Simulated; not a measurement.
SiO2: enthalpy against pressure

SiO2, Ama2, a = 8.393 Å, b = 8.892 Å, c = 5.054 Å. This isn't the usual stable structure of the compound. The program: PBE, PAW, 420 eV, Γ-centred 4×6×6 mesh on 12 atoms, Gaussian smearing 0.02 eV; no spin polarisation. Cell and atoms are relaxed at each pressure, and no other structure is tried, so the rows at high pressure may lie past a change of phase. y is the enthalpy over the state at zero pressure; there V0 = 15.714 Å³/atom. The pressures are the targets, met within 0.03 GPa.

| P (GPa) | y (eV/atom) |
| --- | --- |
| -2.0 | -0.2047 |
| 0.0 | 0.0000 |
| 2.0 | 0.1892 |
| 5.0 | 0.4517 |
| 10.0 | ? |
| 20.0 | 1.5642 |

Q: Fit y = c1 P + c2 P² + c3 P³ to the other rows, say what c1 and c2 mean, and predict the missing value.

A: Least squares on the rows shown. y = 0.098418 P − 0.0018269 P² + 4.0826×10⁻⁵ P³. Since dH/dP = V, c1 is V0: 0.098418 eV/GPa × 160.2 = 15.767 Å³ against 15.714; c2 = −V0/(2B0) gives B0 = 27 GPa, where a Birch–Murnaghan fit to the volumes of the same runs (not shown) gives 27 GPa. Above P = −c2/(3 c3) = 15 GPa the cubic's slope, the volume, would rise with pressure, so the form fails there. At P = 10.0 the fit asked for gives 0.8423 eV/atom. The run gave 0.8508 eV/atom, so the fit is 0.0085 eV/atom too low, 0.48 % of the span of the series, against an rms of 0.0004 eV/atom on the fitted rows. With a term in P⁴ added, a fit to the same known rows (none to spare) predicts 0.8533 eV/atom, so most of the miss is curvature that the known rows already hold.

Cost: 12 of the runs behind this (inputs of 12 atoms) took 42 s to 3.2 min of wall time each (median 81 s), on 2 threads of Arm Neoverse V1 or Arm Neoverse V2. Of these: PBE cell relaxation, 3.2 min. Launch command: `dft run input.yaml --threads 2 --pin off --max-ram 5120MiB --backend cpu --events-out ev --progress --plain --runs-dir out`. The hosts were shared with other jobs. The program was a development build.
